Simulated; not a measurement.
## HgI: eigenvalues along the path

```
CELL_PARAMETERS angstrom
-2.46000 2.46000 5.80500
2.46000 -2.46000 5.80500
2.46000 2.46000 -5.80500
ATOMIC_POSITIONS crystal
Hg 0.11600 0.11600 0.00000
Hg 0.88400 0.88400 0.00000
I 0.34700 0.34700 0.00000
I 0.65300 0.65300 0.00000
```

Atoms are numbered in the order listed.

The cell is COD entry 1011078, as deposited and not checked against the literature; nothing was relaxed. It is an old determination, and later ones may differ.

Spin–orbit coupling is left out, though it moves levels of the heavy atoms by tenths of an eV or more.

These are results of an electronic-structure code, DFT, LDA, all-electron LAPW, scalar-relativistic, not measurements.

Settings: a Γ-centred 8×8×8 k mesh, Fermi–Dirac smearing of 0.02 eV, basis error target 0.5 meV/atom, no spin polarisation.

Path points, in fractions of the reciprocal vectors: Γ (0.000, 0.000, 0.000), X (0.000, 0.000, 0.500), P (0.250, 0.250, 0.250), N (0.000, 0.500, 0.000), M (0.500, 0.500, -0.500), S (0.295, 0.705, -0.295), S0 (-0.295, 0.295, 0.295). Levels in eV from the valence-band top; bands 52 to 77, counted from the lowest band of the run. The gap is 1.41 eV, indirect from the line S0 (-0.295, 0.295, 0.295)–Γ to the line Γ–M (0.5, 0.5, -0.5).

```
# k(1/Å) point b52 b53 b54 b55 b56 b57 b58 b59 b60 b61 b62 b63 b64 b65 b66 b67 b68 b69 b70 b71 b72 b73 b74 b75 b76 b77
0.000 Γ -11.55 -6.99 -6.01 -6.01 -5.51 -5.49 -5.38 -5.36 -5.36 -5.33 -5.02 -3.31 -3.00 -2.80 -1.54 -1.54 -0.96 -0.96 3.12 4.86 4.86 5.71 6.62 6.67 8.32 8.32
0.065 - -11.55 -6.99 -6.01 -6.01 -5.51 -5.49 -5.38 -5.37 -5.35 -5.32 -5.02 -3.34 -3.02 -2.80 -1.55 -1.48 -0.96 -0.90 3.12 4.71 4.82 5.73 6.68 6.75 8.17 8.34
0.129 - -11.56 -6.99 -6.02 -6.01 -5.52 -5.49 -5.39 -5.39 -5.35 -5.30 -5.03 -3.42 -3.08 -2.80 -1.58 -1.32 -0.98 -0.75 3.12 4.38 4.72 5.80 6.77 6.96 7.78 8.42
0.194 - -11.57 -6.99 -6.03 -6.01 -5.53 -5.49 -5.40 -5.40 -5.34 -5.29 -5.04 -3.53 -3.15 -2.77 -1.63 -1.10 -1.01 -0.58 3.12 4.02 4.61 5.92 6.77 7.26 7.28 8.54
0.258 - -11.58 -6.98 -6.05 -6.02 -5.54 -5.48 -5.42 -5.41 -5.33 -5.27 -5.06 -3.66 -3.21 -2.72 -1.69 -1.05 -0.85 -0.43 3.13 3.73 4.50 6.07 6.67 6.71 7.67 8.71
0.323 - -11.60 -6.98 -6.06 -6.02 -5.55 -5.47 -5.43 -5.42 -5.32 -5.26 -5.08 -3.78 -3.25 -2.65 -1.77 -1.11 -0.60 -0.38 3.15 3.59 4.41 6.18 6.26 6.52 8.10 8.68
0.387 - -11.61 -6.98 -6.08 -6.02 -5.56 -5.47 -5.44 -5.43 -5.31 -5.24 -5.09 -3.87 -3.26 -2.56 -1.85 -1.17 -0.48 -0.39 3.18 3.65 4.34 5.74 6.34 6.48 8.29 8.58
0.452 - -11.63 -6.98 -6.10 -6.02 -5.56 -5.46 -5.44 -5.43 -5.30 -5.23 -5.10 -3.94 -3.25 -2.48 -1.94 -1.23 -0.70 -0.25 3.20 3.89 4.31 5.43 6.16 6.71 7.89 9.08
0.516 - -11.66 -6.97 -6.11 -6.02 -5.55 -5.45 -5.44 -5.44 -5.30 -5.22 -5.11 -3.98 -3.20 -2.41 -2.02 -1.30 -0.99 -0.19 3.18 4.26 4.29 5.31 6.00 6.96 7.52 9.32
0.581 - -11.68 -6.97 -6.13 -6.02 -5.53 -5.44 -5.44 -5.44 -5.29 -5.20 -5.11 -3.99 -3.12 -2.36 -2.10 -1.37 -1.30 -0.23 3.13 4.30 4.69 5.39 5.88 7.18 7.20 9.51
0.645 - -11.70 -6.97 -6.14 -6.02 -5.50 -5.45 -5.43 -5.43 -5.29 -5.19 -5.11 -3.97 -3.02 -2.39 -2.17 -1.56 -1.43 -0.35 3.04 4.31 5.10 5.64 5.84 6.91 7.43 9.72
0.710 - -11.71 -6.97 -6.14 -6.02 -5.46 -5.45 -5.43 -5.42 -5.28 -5.18 -5.11 -3.92 -2.90 -2.53 -2.22 -1.70 -1.48 -0.52 2.96 4.34 5.36 5.89 6.00 6.75 7.63 9.71
0.774 - -11.73 -6.97 -6.15 -6.02 -5.45 -5.43 -5.42 -5.42 -5.28 -5.17 -5.11 -3.84 -2.77 -2.74 -2.27 -1.74 -1.52 -0.70 2.90 4.36 5.45 5.93 6.39 6.80 7.79 9.67
0.839 - -11.73 -6.97 -6.15 -6.03 -5.45 -5.42 -5.41 -5.41 -5.28 -5.17 -5.10 -3.75 -2.93 -2.67 -2.29 -1.74 -1.55 -0.84 2.86 4.37 5.50 5.88 6.71 6.97 7.88 9.65
0.903 X -11.74 -6.97 -6.15 -6.03 -5.45 -5.42 -5.41 -5.40 -5.28 -5.17 -5.10 -3.70 -3.02 -2.63 -2.30 -1.74 -1.55 -0.90 2.85 4.38 5.52 5.84 6.84 7.05 7.92 9.64
0.922 - -11.74 -6.97 -6.15 -6.03 -5.45 -5.43 -5.41 -5.39 -5.28 -5.17 -5.11 -3.70 -3.02 -2.65 -2.30 -1.72 -1.55 -0.90 2.83 4.38 5.51 5.86 6.84 7.05 7.91 9.61
0.942 - -11.74 -6.97 -6.15 -6.03 -5.45 -5.44 -5.41 -5.38 -5.28 -5.17 -5.11 -3.70 -3.01 -2.68 -2.32 -1.66 -1.54 -0.91 2.78 4.39 5.49 5.92 6.87 7.06 7.90 9.54
0.961 - -11.74 -6.96 -6.15 -6.03 -5.46 -5.45 -5.41 -5.37 -5.28 -5.18 -5.12 -3.69 -3.00 -2.74 -2.33 -1.58 -1.52 -0.91 2.70 4.40 5.46 6.01 6.90 7.09 7.89 9.43
0.980 - -11.74 -6.95 -6.15 -6.03 -5.48 -5.44 -5.41 -5.36 -5.28 -5.18 -5.12 -3.68 -2.99 -2.81 -2.36 -1.50 -1.48 -0.92 2.59 4.41 5.41 6.13 6.94 7.12 7.87 9.30
1.000 - -11.75 -6.94 -6.14 -6.04 -5.50 -5.43 -5.41 -5.35 -5.28 -5.19 -5.13 -3.67 -2.97 -2.87 -2.38 -1.48 -1.37 -0.94 2.47 4.44 5.36 6.27 6.99 7.16 7.85 9.17
1.019 - -11.75 -6.93 -6.14 -6.04 -5.51 -5.42 -5.41 -5.34 -5.28 -5.20 -5.15 -3.65 -2.96 -2.95 -2.41 -1.45 -1.25 -0.95 2.33 4.46 5.31 6.42 7.05 7.21 7.82 9.03
1.038 - -11.75 -6.91 -6.14 -6.05 -5.53 -5.41 -5.41 -5.33 -5.28 -5.21 -5.16 -3.63 -3.01 -2.93 -2.45 -1.41 -1.12 -0.97 2.19 4.49 5.25 6.58 7.10 7.28 7.78 8.89
1.058 - -11.76 -6.90 -6.13 -6.05 -5.55 -5.41 -5.40 -5.32 -5.28 -5.22 -5.17 -3.61 -3.08 -2.91 -2.49 -1.38 -1.00 -0.99 2.04 4.53 5.19 6.74 7.15 7.36 7.75 8.75
1.077 - -11.76 -6.88 -6.13 -6.06 -5.57 -5.41 -5.39 -5.31 -5.28 -5.24 -5.19 -3.58 -3.15 -2.88 -2.52 -1.35 -1.02 -0.88 1.90 4.57 5.12 6.90 7.20 7.45 7.71 8.62
1.096 - -11.76 -6.87 -6.12 -6.07 -5.59 -5.41 -5.37 -5.30 -5.28 -5.25 -5.20 -3.55 -3.20 -2.85 -2.56 -1.31 -1.05 -0.77 1.77 4.61 5.06 7.04 7.25 7.54 7.66 8.48
1.116 - -11.77 -6.86 -6.12 -6.07 -5.60 -5.41 -5.36 -5.29 -5.28 -5.26 -5.21 -3.52 -3.26 -2.82 -2.60 -1.27 -1.07 -0.67 1.66 4.65 5.00 7.17 7.30 7.61 7.64 8.35
1.135 - -11.77 -6.85 -6.11 -6.08 -5.61 -5.41 -5.34 -5.28 -5.28 -5.28 -5.22 -3.49 -3.31 -2.79 -2.64 -1.24 -1.10 -0.59 1.58 4.70 4.93 7.27 7.35 7.56 7.75 8.22
1.154 - -11.77 -6.84 -6.10 -6.09 -5.62 -5.41 -5.33 -5.30 -5.28 -5.27 -5.23 -3.46 -3.36 -2.75 -2.68 -1.20 -1.14 -0.54 1.52 4.76 4.87 7.33 7.41 7.51 7.86 8.10
1.174 P -11.77 -6.84 -6.10 -6.10 -5.62 -5.41 -5.31 -5.31 -5.28 -5.27 -5.24 -3.43 -3.38 -2.72 -2.72 -1.17 -1.17 -0.52 1.50 4.81 4.81 7.35 7.46 7.46 7.98 7.98
1.219 - -11.77 -6.84 -6.10 -6.10 -5.62 -5.41 -5.31 -5.31 -5.28 -5.27 -5.24 -3.46 -3.39 -2.70 -2.68 -1.16 -1.15 -0.52 1.50 4.80 4.80 7.35 7.43 7.45 7.95 7.97
1.265 - -11.77 -6.84 -6.10 -6.09 -5.62 -5.42 -5.32 -5.32 -5.28 -5.26 -5.24 -3.54 -3.43 -2.65 -2.58 -1.12 -1.11 -0.53 1.52 4.74 4.76 7.32 7.36 7.42 7.89 7.93
1.310 - -11.77 -6.84 -6.10 -6.09 -5.62 -5.42 -5.34 -5.33 -5.28 -5.26 -5.24 -3.64 -3.47 -2.57 -2.45 -1.07 -1.04 -0.53 1.55 4.64 4.69 7.20 7.25 7.39 7.86 7.89
1.356 - -11.78 -6.84 -6.10 -6.09 -5.62 -5.43 -5.35 -5.34 -5.28 -5.26 -5.24 -3.75 -3.53 -2.47 -2.29 -1.00 -0.94 -0.53 1.59 4.51 4.60 7.00 7.12 7.35 7.84 7.89
1.402 - -11.78 -6.84 -6.11 -6.09 -5.62 -5.44 -5.37 -5.35 -5.29 -5.27 -5.24 -3.85 -3.59 -2.35 -2.12 -0.93 -0.84 -0.53 1.65 4.34 4.50 6.74 6.97 7.29 7.82 7.98
1.447 - -11.78 -6.84 -6.11 -6.08 -5.62 -5.45 -5.39 -5.36 -5.29 -5.27 -5.23 -3.95 -3.66 -2.21 -1.95 -0.86 -0.74 -0.51 1.71 4.14 4.38 6.45 6.81 7.22 7.82 8.11
1.493 - -11.79 -6.84 -6.11 -6.08 -5.62 -5.47 -5.41 -5.38 -5.30 -5.27 -5.23 -4.03 -3.72 -2.06 -1.77 -0.79 -0.68 -0.45 1.80 3.93 4.27 6.16 6.62 7.14 7.87 8.26
1.538 - -11.79 -6.84 -6.12 -6.07 -5.62 -5.48 -5.43 -5.39 -5.30 -5.27 -5.23 -4.11 -3.77 -1.90 -1.58 -0.74 -0.66 -0.35 1.89 3.71 4.16 5.87 6.43 7.05 7.96 8.42
1.584 - -11.79 -6.84 -6.12 -6.07 -5.62 -5.49 -5.44 -5.40 -5.31 -5.28 -5.23 -4.17 -3.82 -1.73 -1.40 -0.71 -0.66 -0.25 1.98 3.51 4.06 5.57 6.22 6.97 8.09 8.58
1.630 - -11.80 -6.84 -6.12 -6.07 -5.63 -5.50 -5.46 -5.41 -5.31 -5.28 -5.23 -4.23 -3.86 -1.55 -1.22 -0.70 -0.67 -0.17 2.07 3.34 4.00 5.29 6.02 6.89 8.25 8.74
1.675 - -11.80 -6.83 -6.12 -6.06 -5.63 -5.51 -5.47 -5.42 -5.32 -5.28 -5.23 -4.27 -3.90 -1.38 -1.06 -0.72 -0.68 -0.11 2.14 3.21 3.99 5.03 5.84 6.83 8.43 8.87
1.721 - -11.80 -6.83 -6.13 -6.06 -5.63 -5.52 -5.48 -5.43 -5.32 -5.29 -5.23 -4.30 -3.92 -1.22 -0.92 -0.77 -0.69 -0.08 2.18 3.14 4.01 4.79 5.69 6.78 8.63 8.96
1.767 - -11.80 -6.83 -6.13 -6.06 -5.63 -5.52 -5.48 -5.43 -5.32 -5.29 -5.23 -4.31 -3.93 -1.08 -0.84 -0.81 -0.71 -0.07 2.20 3.10 4.07 4.60 5.59 6.75 8.82 9.01
1.812 N -11.80 -6.83 -6.13 -6.06 -5.64 -5.52 -5.48 -5.43 -5.32 -5.29 -5.23 -4.32 -3.94 -0.96 -0.93 -0.74 -0.74 -0.07 2.20 3.09 4.11 4.51 5.56 6.74 8.93 9.03
1.862 - -11.80 -6.84 -6.12 -6.06 -5.63 -5.52 -5.48 -5.43 -5.32 -5.29 -5.23 -4.31 -3.93 -0.99 -0.98 -0.73 -0.71 -0.07 2.21 3.08 4.10 4.57 5.60 6.75 8.80 9.02
1.911 - -11.78 -6.84 -6.12 -6.06 -5.63 -5.52 -5.46 -5.43 -5.33 -5.29 -5.23 -4.28 -3.91 -1.13 -1.03 -0.71 -0.69 -0.05 2.23 3.05 4.09 4.71 5.71 6.78 8.54 8.98
1.961 - -11.75 -6.85 -6.11 -6.05 -5.62 -5.51 -5.44 -5.43 -5.33 -5.29 -5.23 -4.24 -3.88 -1.29 -1.09 -0.71 -0.70 -0.02 2.27 3.05 4.09 4.92 5.88 6.83 8.24 8.90
2.010 - -11.72 -6.87 -6.10 -6.05 -5.61 -5.51 -5.43 -5.42 -5.33 -5.29 -5.24 -4.18 -3.84 -1.45 -1.15 -0.76 -0.69 -0.02 2.31 3.09 4.09 5.16 6.09 6.89 7.96 8.76
2.060 - -11.69 -6.88 -6.09 -6.05 -5.60 -5.50 -5.43 -5.40 -5.32 -5.29 -5.24 -4.09 -3.79 -1.62 -1.22 -0.83 -0.70 -0.05 2.38 3.18 4.13 5.40 6.34 6.95 7.71 8.56
2.109 - -11.66 -6.90 -6.08 -6.04 -5.58 -5.50 -5.42 -5.39 -5.31 -5.28 -5.25 -4.00 -3.73 -1.79 -1.28 -0.93 -0.72 -0.12 2.46 3.31 4.18 5.62 6.61 7.02 7.53 8.32
2.159 - -11.64 -6.92 -6.07 -6.04 -5.57 -5.50 -5.42 -5.39 -5.31 -5.26 -5.24 -3.89 -3.66 -1.96 -1.34 -1.03 -0.75 -0.22 2.56 3.48 4.26 5.78 6.89 7.07 7.42 8.09
2.208 - -11.61 -6.93 -6.05 -6.03 -5.55 -5.49 -5.41 -5.39 -5.31 -5.27 -5.20 -3.76 -3.59 -2.11 -1.39 -1.13 -0.79 -0.35 2.68 3.68 4.36 5.86 7.08 7.18 7.40 7.89
2.258 - -11.60 -6.95 -6.04 -6.03 -5.54 -5.49 -5.40 -5.39 -5.32 -5.28 -5.15 -3.64 -3.50 -2.26 -1.44 -1.23 -0.83 -0.49 2.79 3.90 4.47 5.87 7.03 7.39 7.47 7.81
2.308 - -11.58 -6.96 -6.03 -6.02 -5.53 -5.49 -5.40 -5.39 -5.33 -5.29 -5.11 -3.52 -3.41 -2.40 -1.47 -1.33 -0.87 -0.63 2.90 4.14 4.58 5.83 6.93 7.28 7.73 7.90
2.357 - -11.57 -6.97 -6.02 -6.02 -5.52 -5.49 -5.39 -5.39 -5.34 -5.30 -5.07 -3.42 -3.30 -2.52 -1.50 -1.41 -0.90 -0.76 2.99 4.39 4.69 5.78 6.82 7.09 7.97 8.05
2.407 - -11.56 -6.98 -6.02 -6.01 -5.52 -5.49 -5.38 -5.37 -5.35 -5.31 -5.04 -3.36 -3.18 -2.64 -1.52 -1.48 -0.93 -0.86 3.06 4.62 4.78 5.74 6.72 6.89 8.15 8.19
2.456 - -11.55 -6.99 -6.01 -6.01 -5.51 -5.49 -5.38 -5.36 -5.36 -5.32 -5.02 -3.32 -3.06 -2.74 -1.53 -1.52 -0.95 -0.93 3.10 4.79 4.84 5.72 6.65 6.72 8.27 8.29
2.506 Γ -11.55 -6.99 -6.01 -6.01 -5.51 -5.49 -5.38 -5.36 -5.36 -5.33 -5.02 -3.31 -3.00 -2.80 -1.54 -1.54 -0.96 -0.96 3.12 4.86 4.86 5.71 6.62 6.67 8.32 8.32
2.544 - -11.56 -6.98 -6.01 -6.01 -5.51 -5.49 -5.38 -5.36 -5.36 -5.33 -5.04 -3.31 -3.14 -2.62 -1.55 -1.55 -0.95 -0.95 3.06 4.87 4.87 5.70 6.66 6.69 8.30 8.30
2.583 - -11.57 -6.97 -6.02 -6.02 -5.51 -5.50 -5.37 -5.35 -5.35 -5.33 -5.09 -3.34 -3.26 -2.35 -1.58 -1.58 -0.92 -0.92 2.90 4.91 4.91 5.66 6.75 6.75 8.25 8.25
2.622 - -11.58 -6.94 -6.02 -6.02 -5.51 -5.50 -5.37 -5.34 -5.34 -5.33 -5.17 -3.48 -3.24 -2.05 -1.62 -1.62 -0.88 -0.88 2.68 4.97 4.97 5.61 6.85 6.87 8.17 8.17
2.660 - -11.60 -6.91 -6.03 -6.03 -5.51 -5.50 -5.37 -5.33 -5.32 -5.32 -5.27 -3.60 -3.19 -1.72 -1.68 -1.68 -0.84 -0.84 2.40 5.05 5.05 5.55 6.96 6.98 8.07 8.07
2.699 - -11.63 -6.88 -6.04 -6.04 -5.51 -5.50 -5.36 -5.36 -5.34 -5.31 -5.31 -3.70 -3.14 -1.74 -1.74 -1.39 -0.79 -0.79 2.11 5.16 5.16 5.49 6.99 7.13 7.95 7.95
2.738 - -11.66 -6.86 -6.05 -6.05 -5.51 -5.50 -5.45 -5.36 -5.34 -5.29 -5.29 -3.78 -3.06 -1.80 -1.80 -1.07 -0.74 -0.74 1.83 5.28 5.28 5.43 6.92 7.29 7.83 7.83
2.776 - -11.69 -6.86 -6.06 -6.06 -5.52 -5.52 -5.49 -5.35 -5.34 -5.27 -5.27 -3.86 -2.98 -1.86 -1.86 -0.77 -0.69 -0.69 1.59 5.37 5.43 5.43 6.73 7.47 7.71 7.71
2.815 - -11.73 -6.86 -6.07 -6.07 -5.55 -5.52 -5.49 -5.35 -5.35 -5.25 -5.25 -3.92 -2.88 -1.91 -1.91 -0.65 -0.65 -0.54 1.43 5.33 5.59 5.59 6.43 7.59 7.59 7.67
2.854 - -11.76 -6.89 -6.08 -6.08 -5.56 -5.53 -5.49 -5.35 -5.34 -5.23 -5.23 -3.97 -2.78 -1.96 -1.96 -0.61 -0.61 -0.43 1.41 5.28 5.76 5.76 6.05 7.48 7.48 7.87
2.892 - -11.80 -6.92 -6.09 -6.09 -5.55 -5.53 -5.48 -5.36 -5.34 -5.21 -5.21 -4.02 -2.66 -2.01 -2.01 -0.57 -0.57 -0.45 1.55 5.25 5.64 5.94 5.94 7.38 7.38 8.09
2.931 - -11.83 -6.95 -6.09 -6.09 -5.53 -5.53 -5.48 -5.36 -5.34 -5.20 -5.20 -4.06 -2.55 -2.04 -2.04 -0.56 -0.54 -0.54 1.79 5.22 5.24 6.12 6.12 7.29 7.29 8.17
2.970 - -11.86 -6.98 -6.10 -6.10 -5.53 -5.51 -5.47 -5.37 -5.34 -5.19 -5.19 -4.09 -2.44 -2.07 -2.07 -0.69 -0.52 -0.52 2.06 4.86 5.20 6.29 6.29 7.20 7.20 7.98
3.008 - -11.88 -7.00 -6.10 -6.10 -5.53 -5.49 -5.47 -5.37 -5.34 -5.18 -5.18 -4.11 -2.37 -2.09 -2.09 -0.79 -0.51 -0.51 2.29 4.58 5.19 6.43 6.43 7.14 7.14 7.85
3.047 M -11.89 -7.01 -6.10 -6.10 -5.54 -5.48 -5.47 -5.37 -5.33 -5.18 -5.18 -4.11 -2.34 -2.09 -2.09 -0.83 -0.51 -0.51 2.39 4.47 5.18 6.48 6.48 7.11 7.11 7.81
3.084 - -11.89 -7.01 -6.10 -6.10 -5.54 -5.48 -5.47 -5.37 -5.33 -5.18 -5.18 -4.12 -2.35 -2.09 -2.09 -0.83 -0.50 -0.50 2.39 4.48 5.19 6.46 6.46 7.02 7.07 7.79
3.122 - -11.89 -7.01 -6.10 -6.10 -5.53 -5.48 -5.48 -5.37 -5.33 -5.18 -5.18 -4.14 -2.38 -2.07 -2.07 -0.83 -0.50 -0.47 2.41 4.49 5.19 6.40 6.40 6.83 6.98 7.75
3.159 - -11.89 -7.01 -6.10 -6.10 -5.53 -5.48 -5.48 -5.38 -5.33 -5.18 -5.18 -4.17 -2.43 -2.04 -2.04 -0.83 -0.49 -0.44 2.45 4.51 5.19 6.29 6.31 6.58 6.84 7.69
3.197 - -11.90 -7.01 -6.11 -6.10 -5.53 -5.49 -5.47 -5.38 -5.33 -5.18 -5.18 -4.20 -2.50 -2.01 -2.00 -0.83 -0.49 -0.39 2.49 4.53 5.17 6.15 6.25 6.31 6.68 7.63
3.234 - -11.90 -7.00 -6.11 -6.10 -5.53 -5.50 -5.47 -5.39 -5.33 -5.19 -5.18 -4.25 -2.58 -1.96 -1.95 -0.83 -0.48 -0.34 2.55 4.57 5.09 5.99 6.05 6.22 6.52 7.57
3.271 - -11.91 -7.00 -6.11 -6.10 -5.52 -5.51 -5.46 -5.40 -5.33 -5.19 -5.18 -4.29 -2.67 -1.91 -1.90 -0.83 -0.47 -0.29 2.61 4.61 4.97 5.79 5.81 6.27 6.36 7.51
3.309 - -11.91 -7.00 -6.12 -6.09 -5.52 -5.52 -5.46 -5.41 -5.33 -5.20 -5.18 -4.34 -2.76 -1.87 -1.84 -0.82 -0.46 -0.24 2.69 4.65 4.81 5.55 5.62 6.21 6.37 7.48
3.346 - -11.92 -7.00 -6.12 -6.09 -5.53 -5.52 -5.45 -5.42 -5.33 -5.20 -5.18 -4.38 -2.85 -1.84 -1.77 -0.79 -0.46 -0.19 2.77 4.60 4.72 5.33 5.43 6.07 6.53 7.45
3.384 - -11.93 -6.99 -6.12 -6.09 -5.54 -5.52 -5.44 -5.43 -5.32 -5.21 -5.19 -4.42 -2.94 -1.82 -1.69 -0.76 -0.45 -0.15 2.86 4.39 4.78 5.13 5.23 5.95 6.72 7.44
3.421 - -11.94 -6.99 -6.12 -6.09 -5.55 -5.51 -5.44 -5.44 -5.32 -5.21 -5.19 -4.46 -3.02 -1.81 -1.61 -0.71 -0.46 -0.12 2.94 4.18 4.85 4.95 5.03 5.85 6.94 7.45
3.458 - -11.93 -6.99 -6.13 -6.08 -5.56 -5.51 -5.45 -5.43 -5.32 -5.22 -5.19 -4.48 -3.10 -1.82 -1.52 -0.65 -0.46 -0.10 3.03 3.97 4.80 4.85 4.92 5.77 7.19 7.48
3.496 - -11.91 -6.98 -6.13 -6.08 -5.57 -5.51 -5.46 -5.43 -5.31 -5.22 -5.19 -4.50 -3.17 -1.84 -1.43 -0.58 -0.48 -0.09 3.10 3.76 4.67 4.70 5.01 5.71 7.45 7.54
3.533 - -11.88 -6.98 -6.13 -6.08 -5.58 -5.51 -5.46 -5.42 -5.31 -5.23 -5.20 -4.52 -3.24 -1.88 -1.34 -0.50 -0.50 -0.09 3.15 3.57 4.50 4.63 5.10 5.68 7.57 7.78
3.571 S -11.85 -6.98 -6.13 -6.08 -5.58 -5.50 -5.47 -5.42 -5.30 -5.23 -5.20 -4.52 -3.30 -1.92 -1.26 -0.53 -0.41 -0.10 3.19 3.39 4.35 4.61 5.20 5.67 7.64 8.08
3.613 - -11.84 -6.97 -6.13 -6.07 -5.59 -5.50 -5.47 -5.42 -5.30 -5.23 -5.20 -4.51 -3.35 -1.90 -1.22 -0.55 -0.37 -0.12 3.12 3.31 4.29 4.61 5.33 5.67 7.71 8.23
3.655 - -11.83 -6.95 -6.13 -6.07 -5.60 -5.51 -5.47 -5.43 -5.30 -5.24 -5.21 -4.49 -3.46 -1.79 -1.17 -0.58 -0.33 -0.16 2.95 3.25 4.23 4.60 5.58 5.65 7.84 8.38
3.697 - -11.82 -6.92 -6.13 -6.07 -5.61 -5.51 -5.46 -5.43 -5.31 -5.25 -5.21 -4.46 -3.58 -1.64 -1.12 -0.61 -0.32 -0.18 2.74 3.19 4.19 4.58 5.63 5.89 8.04 8.54
3.739 - -11.81 -6.89 -6.13 -6.06 -5.62 -5.52 -5.45 -5.45 -5.32 -5.27 -5.22 -4.42 -3.71 -1.45 -1.07 -0.65 -0.38 -0.16 2.53 3.15 4.15 4.56 5.60 6.21 8.30 8.70
3.781 - -11.81 -6.86 -6.13 -6.06 -5.63 -5.52 -5.46 -5.44 -5.32 -5.28 -5.22 -4.38 -3.82 -1.25 -1.02 -0.69 -0.50 -0.12 2.36 3.12 4.13 4.53 5.58 6.48 8.58 8.85
3.823 - -11.80 -6.84 -6.13 -6.06 -5.63 -5.52 -5.48 -5.44 -5.32 -5.29 -5.23 -4.34 -3.91 -1.05 -0.98 -0.73 -0.64 -0.09 2.24 3.10 4.11 4.52 5.56 6.67 8.84 8.96
3.865 - -11.80 -6.83 -6.13 -6.06 -5.64 -5.52 -5.48 -5.43 -5.32 -5.29 -5.23 -4.32 -3.94 -0.96 -0.93 -0.74 -0.74 -0.07 2.20 3.09 4.11 4.51 5.56 6.74 8.93 9.03
3.907 - -11.80 -6.84 -6.13 -6.06 -5.63 -5.52 -5.48 -5.44 -5.32 -5.29 -5.23 -4.34 -3.91 -1.05 -0.98 -0.73 -0.64 -0.09 2.24 3.10 4.11 4.52 5.56 6.67 8.84 8.96
3.949 - -11.81 -6.86 -6.13 -6.06 -5.63 -5.52 -5.46 -5.44 -5.32 -5.28 -5.22 -4.38 -3.82 -1.25 -1.02 -0.69 -0.50 -0.12 2.36 3.12 4.13 4.53 5.58 6.48 8.58 8.85
3.991 - -11.81 -6.89 -6.13 -6.06 -5.62 -5.52 -5.45 -5.45 -5.32 -5.27 -5.22 -4.42 -3.71 -1.45 -1.07 -0.65 -0.38 -0.16 2.53 3.15 4.15 4.56 5.60 6.21 8.30 8.70
4.033 - -11.82 -6.92 -6.13 -6.07 -5.61 -5.51 -5.46 -5.43 -5.31 -5.25 -5.21 -4.46 -3.58 -1.64 -1.12 -0.61 -0.32 -0.18 2.74 3.19 4.19 4.58 5.63 5.89 8.04 8.54
4.075 - -11.83 -6.95 -6.13 -6.07 -5.60 -5.51 -5.47 -5.43 -5.30 -5.24 -5.21 -4.49 -3.46 -1.79 -1.17 -0.58 -0.33 -0.16 2.95 3.25 4.23 4.60 5.58 5.65 7.84 8.38
4.117 - -11.84 -6.97 -6.13 -6.07 -5.59 -5.50 -5.47 -5.42 -5.30 -5.23 -5.20 -4.51 -3.35 -1.90 -1.22 -0.55 -0.37 -0.12 3.12 3.31 4.29 4.61 5.33 5.67 7.71 8.23
4.158 S0 -11.85 -6.98 -6.13 -6.08 -5.58 -5.50 -5.47 -5.42 -5.30 -5.23 -5.20 -4.52 -3.30 -1.92 -1.26 -0.53 -0.41 -0.10 3.19 3.39 4.35 4.61 5.20 5.67 7.64 8.08
4.212 - -11.81 -6.98 -6.13 -6.07 -5.59 -5.50 -5.48 -5.42 -5.29 -5.23 -5.20 -4.51 -3.37 -2.00 -1.14 -0.59 -0.28 -0.14 3.15 3.20 4.16 4.66 5.36 5.70 7.77 8.53
4.266 - -11.77 -6.97 -6.12 -6.06 -5.59 -5.49 -5.48 -5.42 -5.28 -5.23 -5.21 -4.48 -3.42 -2.09 -1.03 -0.66 -0.21 -0.17 2.96 3.19 4.01 4.78 5.53 5.78 7.92 8.68
4.320 - -11.74 -6.97 -6.11 -6.06 -5.59 -5.49 -5.48 -5.42 -5.27 -5.22 -5.22 -4.42 -3.45 -2.19 -0.95 -0.75 -0.29 -0.07 2.83 3.17 3.91 4.96 5.71 5.91 8.09 8.86
4.374 - -11.70 -6.97 -6.10 -6.05 -5.59 -5.49 -5.48 -5.42 -5.28 -5.22 -5.20 -4.35 -3.47 -2.28 -0.88 -0.84 -0.40 -0.01 2.76 3.14 3.85 5.17 5.91 6.08 8.27 9.04
4.427 - -11.67 -6.97 -6.09 -6.05 -5.59 -5.48 -5.48 -5.42 -5.28 -5.23 -5.17 -4.26 -3.46 -2.38 -0.94 -0.84 -0.52 0.00 2.78 3.12 3.85 5.39 6.11 6.29 8.46 8.68
4.481 - -11.65 -6.97 -6.08 -6.04 -5.58 -5.48 -5.47 -5.42 -5.29 -5.24 -5.15 -4.15 -3.44 -2.48 -1.04 -0.81 -0.65 -0.05 2.88 3.11 3.90 5.60 6.31 6.52 8.31 8.48
4.535 - -11.62 -6.98 -6.07 -6.03 -5.57 -5.48 -5.46 -5.42 -5.30 -5.25 -5.12 -4.03 -3.40 -2.56 -1.14 -0.81 -0.79 -0.14 3.06 3.11 3.99 5.78 6.50 6.79 8.03 8.15
4.589 - -11.60 -6.98 -6.05 -6.03 -5.56 -5.48 -5.45 -5.42 -5.31 -5.26 -5.10 -3.89 -3.35 -2.64 -1.24 -0.94 -0.83 -0.27 3.11 3.29 4.11 5.90 6.66 7.07 7.84 7.87
4.643 - -11.59 -6.98 -6.04 -6.02 -5.55 -5.48 -5.43 -5.41 -5.32 -5.27 -5.07 -3.75 -3.28 -2.70 -1.32 -1.08 -0.85 -0.41 3.11 3.58 4.27 5.94 6.77 7.36 7.57 7.84
4.696 - -11.57 -6.98 -6.03 -6.02 -5.54 -5.49 -5.41 -5.40 -5.33 -5.28 -5.05 -3.61 -3.21 -2.75 -1.40 -1.22 -0.88 -0.57 3.11 3.89 4.43 5.90 6.81 7.34 7.64 7.91
4.750 - -11.56 -6.99 -6.02 -6.02 -5.53 -5.49 -5.40 -5.40 -5.34 -5.30 -5.04 -3.49 -3.13 -2.79 -1.46 -1.34 -0.91 -0.72 3.11 4.21 4.59 5.84 6.77 7.14 7.90 8.04
4.804 - -11.56 -6.99 -6.02 -6.01 -5.52 -5.49 -5.39 -5.38 -5.35 -5.31 -5.03 -3.39 -3.06 -2.80 -1.50 -1.44 -0.93 -0.84 3.12 4.52 4.73 5.77 6.71 6.92 8.12 8.18
4.858 - -11.55 -6.99 -6.01 -6.01 -5.51 -5.49 -5.38 -5.37 -5.36 -5.32 -5.02 -3.33 -3.02 -2.80 -1.53 -1.51 -0.95 -0.92 3.12 4.76 4.82 5.73 6.65 6.73 8.26 8.28
4.912 Γ -11.55 -6.99 -6.01 -6.01 -5.51 -5.49 -5.38 -5.36 -5.36 -5.33 -5.02 -3.31 -3.00 -2.80 -1.54 -1.54 -0.96 -0.96 3.12 4.86 4.86 5.71 6.62 6.67 8.32 8.32
```

The run behind this (4 atoms in its input) needed 6.7 min (wall time) on one thread of Arm Neoverse V1, with a peak memory of 1.2 GiB. Launch command: `dft run input.yaml --threads 1 --pin off --max-ram 4096MiB --backend cpu --events-out ev --progress --plain --runs-dir out`. The host was shared with other jobs. The program was a development build.
